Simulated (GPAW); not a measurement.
# CoO (R3m) in GPAW: equation of state

How stiff is CoO in PBEsol, and what volume does it want? The cell is scaled to several volumes.

Everything below comes from runs of GPAW 26.7.0. Logs are shortened: lines on timing, memory, paths and dates and some standing lists are left out, and cuts for length are marked. The log counts tension as positive stress, the text compression.

### Step 1. The structure

Symmetry: R3m, No. 160, trigonal system. Conventional cell: a = 3.204 Å, b = 3.204 Å, c = 7.699 Å, α = 90.00°, β = 90.00°, γ = 120.00°. Co (site symmetry 3m) is surrounded by 4 O at 1.91 to 1.96 Å. Around O (site symmetry 3m) lie 4 Co at 1.91 to 1.96 Å.

Measurements of this composition are mostly on another form, of space group No. 225.

### Step 2. Equation of state, PBEsol, collinear spin, ferromagnetic start

File run.py:

```python
from ase import Atoms
from ase.eos import EquationOfState
from ase.io import Trajectory
from ase.units import GPa
from ase.parallel import parprint
from gpaw import GPAW, PW, setup_paths

setup_paths.insert(0, '.')

atoms = Atoms(['Co', 'O'],
              cell=[[1.6022198417, 0.9250420569, 2.5664708903],
                    [-1.6022198417, 0.9250420569, 2.5664708903],
                    [0.0, -1.8500841138, 2.5664708903]],
              scaled_positions=[[0.99897832, 0.99897832, 0.99897832],
                                [0.75102103, 0.75102103, 0.75102103]],
              pbc=True)
atoms.set_initial_magnetic_moments([2.0, 0.0])

traj = Trajectory('eos.traj', 'w')
volumes, energies = [], []
for x in [0.94, 0.96, 0.98, 1.0, 1.02, 1.04, 1.06]:
    a = atoms.copy()
    a.set_cell(atoms.cell * x**(1 / 3), scale_atoms=True)
    calc = GPAW(mode=PW(800),
                xc='PBEsol',
                kpts={'size': (10, 10, 10), 'gamma': True},
                occupations={'name': 'fermi-dirac', 'width': 0.05},
                nbands=17,
                convergence={'density': 1e-05, 'energy': 1e-05},
                maxiter=150,
                txt=f'eos-{x:.2f}.txt')
    a.calc = calc
    energies.append(a.get_potential_energy(force_consistent=True))
    volumes.append(a.get_volume())
    p = -a.get_stress()[:3].mean() / GPa
    calc.write(f'eos-{x:.2f}.gpw')
    traj.write(a)
    parprint(f'{x:.2f} {volumes[-1]:10.4f} A^3 {energies[-1]:14.6f} eV {p:9.3f} GPa', flush=True)

v0, e0, B = EquationOfState(volumes, energies, eos='birchmurnaghan').fit()
parprint(f'V0 = {v0:.4f} A^3, E0 = {e0:.6f} eV, B0 = {B / GPa:.2f} GPa')
```

Potentials or basis: PAW data sets generated in the run's folder for this functional, pw.

The run is started by

```
$ gpaw-setup -f PBEsol Co O
$ OMP_NUM_THREADS=1 mpirun -n 4 gpaw python run.py
```

What it wrote:

```text
__  _  _
 | _ |_)|_||  |
 |__||  | ||/\| - 26.7.0

Input parameters:
  mode=PW(ecut=800.0),
  convergence={'density': 1e-05, 'energy': 1e-05},
  kpts=MonkhorstPack(size=(10, 10, 10), gamma=True),
  maxiter=150,
  nbands=17,
  occupations=Occupations(name='fermi-dirac', width=0.05),
  xc=XC(name='PBEsol')

Diagonalizing LCAO Hamiltonian
Converting LCAO to pw mode

       Co

       O

Atoms  # Å, Bohr magnetons
|   | symbol |         x |         y |        z |    initial magnetic moments |
|---|--------|-----------|-----------|----------|-----------------------------|
| 0 |     Co | -0.000000 | -0.000000 | 7.534532 | ( 0.0000,  0.0000,  2.0000) |
| 1 |      O | -0.000000 | -0.000000 | 5.664379 | ( 0.0000,  0.0000,  0.0000) |

Unit cell  # Å
| periodic |         x |         y |        z |  lengths |    angles |
|----------|-----------|-----------|----------|----------|-----------|
|      yes |  1.569512 |  0.906158 | 2.514079 | 3.099207 | 60.851823 |
|      yes | -1.569512 |  0.906158 | 2.514079 | 3.099207 | 60.851823 |
|      yes |  0.000000 | -1.812317 | 2.514079 | 3.099207 | 60.851823 |

Number of symmetries: 6
Symmetry operations  # r_c * U_cc + t_c -> r_c
|   | kind |            matrix            |
|---|------|------------------------------|
| 0 |  E   |  1, 0, 0,  0, 1, 0,  0, 0, 1 |
| 1 |  σ   |  1, 0, 0,  0, 0, 1,  0, 1, 0 |
| 2 |  σ   |  0, 1, 0,  1, 0, 0,  0, 0, 1 |
| 3 |  C3  |  0, 1, 0,  0, 0, 1,  1, 0, 0 |
| 4 |  C3  |  0, 0, 1,  1, 0, 0,  0, 1, 0 |
| 5 |  σ   |  0, 0, 1,  0, 1, 0,  1, 0, 0 |

BZ-sampling:
  Number of BZ points: 1000
  Number of IBZ points: 116

  Monkhorst-Pack size: [10, 10, 10]
  Monkhorst-Pack shift: [0.05, 0.05, 0.05]

K-points  # in reciprocal-cell coordinates
|     |                                coordinates |     weight |
|-----|--------------------------------------------|------------|
|   0 | (  0.00000000,   0.00000000,   0.00000000) | 0.00100000 |
|   1 | (  0.10000000,   0.00000000,  -0.10000000) | 0.00600000 |
|   2 | (  0.10000000,   0.00000000,   0.00000000) | 0.00600000 |
|   3 | (  0.10000000,   0.10000000,  -0.10000000) | 0.00600000 |
|   4 | (  0.10000000,   0.10000000,   0.00000000) | 0.00600000 |
|   5 | (  0.10000000,   0.10000000,   0.10000000) | 0.00200000 |
|   6 | (  0.20000000,  -0.10000000,  -0.10000000) | 0.00600000 |
|   7 | (  0.20000000,   0.00000000,  -0.20000000) | 0.00600000 |
|   8 | (  0.20000000,   0.00000000,  -0.10000000) | 0.01200000 |
|   9 | (  0.20000000,   0.00000000,   0.00000000) | 0.00600000 |
| ... |                                            |            |
| 115 | (  0.50000000,   0.50000000,   0.50000000) | 0.00100000 |

Plane wave coefficients: 1128
Cutoff: 800.0 eV

Spin-components: 2 (collinear spins)
Bands:           17
Projectors:      11
Spin-degeneracy: 1
Datatype:        complex128

Parallelization:
  kpt:    4
  domain: 1
  band:   1

Density:
  Valence electrons: 15.0
  Components: 2
  Grid points: [21 21 21]
  Charge: 0.0  # |e|

Potential:
  Grid points: [21 21 21]

species:
  Co:
    name:    Cobalt
    Z:       27.0
    valence: 9
    core:    18
    charge:  0.0  # [|e|]
    compensation charges:
      type: gauss
      rc: 0.32  # [Å]
      lmax: 2
    cutoffs:
      filter: 1.87  # [Å]
      core: 2.55  # [Å]
    projectors
    | kind |    occ | energy [eV] | rcut [Å] |
    |------|--------|-------------|----------|
    |   4s |  2.000 |      -5.488 |    1.005 |
    |   4p |  0.000 |      -1.248 |    1.058 |
    |   3d |  7.000 |      -8.230 |    1.005 |
    |    s |        |      21.723 |    1.005 |
    |    p |        |      25.963 |    1.058 |
    |    d |        |      18.981 |    1.005 |

    Using partial waves for Co as LCAO basis

  O:
    name:    Oxygen
    Z:       8.0
    valence: 6
    core:    2
    charge:  0.0  # [|e|]
    compensation charges:
      type: gauss
      rc: 0.21  # [Å]
      lmax: 2
    cutoffs:
      filter: 1.17  # [Å]
      core: 0.83  # [Å]
    projectors
    | kind |    occ | energy [eV] | rcut [Å] |
    |------|--------|-------------|----------|
    |   2s |  2.000 |     -23.808 |    0.688 |
    |   2p |  4.000 |      -8.972 |    0.598 |
    |    s |        |       3.404 |    0.688 |
    |    p |        |      18.239 |    0.598 |
    |    d |        |       0.000 |    0.619 |

    Using partial waves for O as LCAO basis

Reference energy: -39902.827428  # eV

eigensolver:
  PPCG
  Converge bands: occupied
  niter=2

density mixing:
  MSR1-Mixer
  Pratt-step length: 0.05
  Maximum mixing coefficient: 0.75
  Old densities: 10
  SVD Regularization: 0.005
  Good broyden scale: 1.0
  Trust region scale: 1.0
  Backstep threshold: 4.0
  History deletion threshold: 6.0
  Fourier metric: weight=20.0, sigma=0.015

occupation numbers:
  Fermi-Dirac:
    width: 0.0500  # eV

poisson solver:
  ecut: 6400.0  # eV

xc functional:
  name: PBEsol with 2 nearest neighbor stencil

convergence criteria:
- Maximum integral of absolute [dens]ity change: 1e-05 electrons / valence electron
- Maximum [total energy] change in last 3 cyles: 1e-05 eV / valence electron
- Maximum integral of absolute [eigenst]ate change: 4e-08 eV^2 / valence electron
maximum number of iterations: 150

SCF iterations
|iter     | |      energy | eigst |  dens |  magmom |
|---------|-|-------------|-------|-------|---------|
|iter:   1| |  -16.191912 | +0.08 |       |  +2.0014|
|iter:   2| |  -16.013512 | -1.96 | -0.89 |  +2.0227|
|iter:   3| |  -15.613886 | -1.81 | -0.94 |  +2.1006|
|iter:   4| |  -15.627499 | -2.89 | -1.42 |  +2.1087|
|iter:   5| |  -15.644037 | -2.91 | -1.67 |  +2.1191|
|iter:   6| |  -15.644478 | -4.09 | -2.13 |  +2.1341|
|iter:   7| |  -15.646008 | -4.37 | -2.36 |  +2.1653|
|iter:   8| |  -15.646974 | -3.85 | -2.38 |  +2.2392|
|iter:   9| |  -15.647182 | -4.48 | -2.49 |  +2.3259|
|iter:  10| |  -15.647844 | -4.29 | -2.46 |  +2.3306|
|iter:  11| |  -15.647906 | -5.30 | -3.14 |  +2.3671|
|iter:  12| |  -15.647878c| -5.84 | -3.45 |  +2.3509|
|iter:  13| |  -15.647883c| -6.76 | -3.83 |  +2.3576|
|iter:  14| |  -15.647880c| -7.99c| -4.48 |  +2.3567|
|iter:  15| |  -15.647879c| -7.99c| -4.84 |  +2.3569|
|iter:  16| |  -15.647879c| -8.57c| -5.49c|  +2.3569|

Converged in 16 steps
Energy contributions relative to reference atoms: (reference = -39902.827428)

Energy contributions:
  Kinetic:          25.617727
  Coulomb:         -23.359848
  Zero:              0.141383
  External:          0.000000
  Xc:              -18.035664
  Entropy:          -0.022954
  Spinorbit:         0.000000
  ----------------------------
  Free energy:     -15.659356
  Extrapolated:    -15.647879

dipole moment: (0.000000, -0.000000, 22.254626)  # |e|*Ang

Total magnetic moment: (0.000000, 0.000000, 2.356932)

Local magnetic moments
|        x |        y |        z |
|----------|----------|----------|
| 0.000000 | 0.000000 | 2.017147 |  # Co   0
| 0.000000 | 0.000000 | 0.186653 |  # O    1

Fermi level: 7.330
Eigenvalues  # (at kpt = [0.000, 0.000, 0.000])
| band index |      eig [eV] | occ [0-1] |      eig [eV] | occ [0-1] |
|------------|---------------|-----------|---------------|-----------|
|          0 |       -13.212 |     1.000 |       -12.788 |     1.000 |
|          1 |         0.725 |     1.000 |         1.683 |     1.000 |
|          2 |         0.777 |     1.000 |         1.766 |     1.000 |
|          3 |         0.777 |     1.000 |         1.766 |     1.000 |
|          4 |         5.200 |     1.000 |         6.765 |     1.000 |
|          5 |         5.200 |     1.000 |         6.765 |     1.000 |
|          6 |         7.483 |     0.045 |         7.871 |     0.000 |
|          7 |         7.910 |     0.000 |         9.906 |     0.000 |
|          8 |         7.910 |     0.000 |         9.907 |     0.000 |
|          9 |         8.077 |     0.000 |         9.996 |     0.000 |
|         10 |        21.639 |     0.000 |        22.050 |     0.000 |
|         11 |        21.639 |     0.000 |        22.050 |     0.000 |
|         12 |        22.253 |     0.000 |        22.658 |     0.000 |
|         13 |        27.874 |     0.000 |        28.053 |     0.000 |
|        ... |               |           |               |           |
|         16 |        28.329 |     0.000 |        28.761 |     0.000 |

No gap
No difference between direct/indirect transitions

Stress tensor  # eV/Ang^3
|         x |         y |         z |
|-----------|-----------|-----------|
|  0.016926 |  0.000000 |  0.000000 |
| -0.000000 |  0.016926 | -0.000000 |
|  0.000000 | -0.000000 | -0.022825 |

# Writing to eos-0.94.gpw (mode='')
```

stdout:

```text
0.94    21.4535 A^3     -15.659356 eV    -0.589 GPa
0.96    21.9100 A^3     -15.655850 eV    -2.554 GPa
0.98    22.3665 A^3     -15.646618 eV    -4.620 GPa
1.00    22.8229 A^3     -15.631286 eV    -6.771 GPa
1.02    23.2794 A^3     -15.609855 eV    -8.899 GPa
1.04    23.7358 A^3     -15.582426 eV   -10.949 GPa
1.06    24.1923 A^3     -15.549068 eV   -12.882 GPa
<dir> UserWarning: The minimum volume of your fit is not in your volumes.  You may not have a minimum in your dataset!
  warnings.warn(
<dir> UserWarning: The minimum volume of your fit is not in your volumes.  You may not have a minimum in your dataset!
  warnings.warn(
<dir> UserWarning: The minimum volume of your fit is not in your volumes.  You may not have a minimum in your dataset!
  warnings.warn(
<dir> UserWarning: The minimum volume of your fit is not in your volumes.  You may not have a minimum in your dataset!
  warnings.warn(
V0 = 21.4090 A^3, E0 = -15.659364 eV, B0 = 93.01 GPa
```

Run time: 4.5 min. Hardware: 4 MPI ranks of Arm Neoverse V1, shared host; peak memory 0.29 GiB.

Results:

| Item | Value |
| --- | --- |
| Equilibrium volume | 10.70 Å³/atom (rough: see the caveat) |
| Bulk modulus at fixed shape and positions | 93 GPa (rough) |

Energy against volume, from the lowest point:
```
volume (Å³/atom)  energy (meV/atom)
          10.727               0.00
          10.955               1.75
          11.183               6.37
          11.411              14.03
          11.640              24.75
          11.868              38.46
          12.096              55.14
```

Caveat: the fit is doubtful: noisy points or a state that changes with volume; the minimum lies near or beyond the end of the volumes run; the cell was scaled at fixed shape and fractional positions, which overstates the stiffness of a crystal with free parameters, most of all of layers and chains.
